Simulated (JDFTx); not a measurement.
Crystal: YSb.

```
CELL_PARAMETERS angstrom
0.00000 3.09500 3.09500
3.09500 0.00000 3.09500
3.09500 3.09500 0.00000
ATOMIC_POSITIONS crystal
Sb 0.00000 0.00000 0.00000
Y 0.50000 0.50000 0.50000
```

| Property | Result |
| --- | --- |
| Program | JDFTx 1.7.0 (patched build) |
| Task | single point |
| Functional | PBE |
| Potentials or basis | PseudoDojo-SR-PBE-0.5-standard |
| Cutoff | 1088 eV |
| Density cutoff | 4354 eV |
| k mesh | 8 × 8 × 8 |
| Occupations | fermi-dirac, width 0.05 eV |
| Spin | no spin polarisation |

On this cell: pressure 0.4 GPa; largest force zero by symmetry; band gap on the k mesh none (metal or under the smearing width).

The same run follows on a disturbed copy (atoms moved at random, drawn with an rms of 0.05 Å):

```
Sb Y
1.0
     0.00000    3.09500    3.09500
     3.09500    0.00000    3.09500
     3.09500    3.09500    0.00000
Sb Y
1 1
Direct
  0.99456 0.00094 0.99519
  0.50423 0.49907 0.50558
```

Question: What changes?

Answer: The energy (extrapolated to zero smearing) moves by +6.3 meV/atom; pressure 0.5 GPa; largest force 0.354 eV/Å; band gap on the k mesh none (metal or under the smearing width).

Forces on the atoms (eV/Å):
```
Sb   0.129  0.308  0.118
Y   -0.129 -0.307 -0.118
```

Stress tensor (GPa, compression positive):
```
 0.44 -0.05 -0.02
-0.05  0.68 -0.04
-0.02 -0.04  0.44
```

Caveats: forces may be off by hundredths of an eV/Å (some runs).

Timing: of two timed runs behind this (PBE single point; inputs of 2 atoms), the shorter took 3.1 min of wall time and the longer 28 min, on one thread of Arm Neoverse V1. Launch command: `jdftx -c 1 -i YSb.in -o YSb.out`. The hosts were shared with other jobs.
